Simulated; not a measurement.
# Elastic constants of HfIr3 at 10 GPa (stress–strain coefficients): input and output

These are results of an electronic-structure code, DFT PBEsol, scalar-relativistic, plane waves, PAW, not measurements.

Launched with:
```bash
dft run input.yaml --threads 1 --pin off --max-ram 3072MiB --backend cpu --events-out ev --progress --plain --runs-dir out
```

Input (bare energies are in eV):
```yaml
crystal:
  lattice:
    - [3.8854387943, 0.0, 0.0]
    - [0.0, 3.8854387943, 0.0]
    - [0.0, 0.0, 3.8854387943]
  atoms:
    - { symbol: Hf, position: [0.0, 0.0, 0.0] }
    - { symbol: Ir, position: [0.0, 0.5, 0.5] }
    - { symbol: Ir, position: [0.5, 0.0, 0.5] }
    - { symbol: Ir, position: [0.5, 0.5, 0.0] }
basis:
  ecutwfc: 420
kpoints:
  mp_grid: { grid: [12, 12, 12] }
hamiltonian:
  xc: pbesol
scf:
  occupations: { method: fermi_dirac, width: 0.15 }
output:
  forces: true
  stress: true
  eigenvalues: true
elastic:
  mode: relaxed_ion
  amplitude: 0.005
  stencil: two_point
```

From the output:
```
--- Elastic constants: 2 strain directions × 2 members + reference (group order 48) ---
  dense FFT box of the reference and of every strained cell: 27×27×27
  strains applied: 11, 23; error gains: componentwise 1.00 (the most a stress slope's error grows in a printed constant), spectral 1.73 (1 for all six strains in a standard setting)
  C = ∂σ_k/∂η_j (tension-positive GPa; Voigt order 11 22 33 23 13 12):
       513.468    269.051    269.051     -0.000     -0.000     -0.000
       269.051    513.468    269.051     -0.000     -0.000     -0.000
       269.051    269.051    513.468     -0.000     -0.000     -0.000
        -0.000      0.000     -0.000    252.163      0.000     -0.000
         0.000      0.000     -0.000     -0.000    252.163      0.000
         0.000     -0.000      0.000      0.000      0.000    252.163
  reference stress σ⁰ (GPa):    -10.013    -10.013    -10.013     -0.000     -0.000     -0.000
  C* (energy form; C + prestress term) asymmetry max|C*_kj − C*_jk| = 5.684e-14 GPa — a small one proves nothing (zero by symmetry where the batch's group is 432, −43m or m−3m); a large one is finite-difference/SCF noise where every solve ...
  moduli (Voigt/Reuss/Hill, GPa): K = 350.52/350.52/350.52   G = 200.18/176.91/188.55   E = 479.64   ν = 0.272
  mechanically stable: yes (min eigenvalue of sym C = 244.42 GPa)
  strain η (Voigt 11):  stress-route row diagonal C_11 = 513.47 GPa, energy-path curvature d²(F+E_count+ΔE)/dδ²/Ω₀ = 513.39 GPa
         δ    σ_11 (GPa) F (eV) n_scf n_hpsi n_pw
    -5.000e-3     -12.6194      -50998.2610830      11  198466   1165   relax 0 steps, max|allowed force component| 2.26e-29 eV/Å
     5.000e-3      -7.4847      -50998.2977931       8  146003   1189   relax 0 steps, max|allowed force component| 8.28e-30 eV/Å
  strain η (Voigt 23):  stress-route row diagonal C_44 = 252.16 GPa, energy-path curvature d²(F+E_count+ΔE)/dδ²/Ω₀ = 257.16 GPa
         δ    σ_23 (GPa) F (eV) n_scf n_hpsi n_pw
    -5.000e-3      -1.2608      -50998.2806093       9  273911   1181   relax 0 steps, max|allowed force component| 5.52e-30 eV/Å
     5.000e-3       1.2608      -50998.2806093       8  234941   1181   relax 0 steps, max|allowed force component| 6.71e-30 eV/Å
```

It took 2.9 min on 1 thread of Intel(R) Xeon(R) Platinum 8259CL CPU @ 2.50GHz (Skylake/Cascade Lake), with other jobs on the host, peak memory 0.94 GiB.

In a metal, frequencies and elastic constants depend on the k mesh and the smearing, soft modes and shear constants most. Spin–orbit coupling is left out, which can shift energies with elements as heavy as these. Other phases may be more stable at this pressure.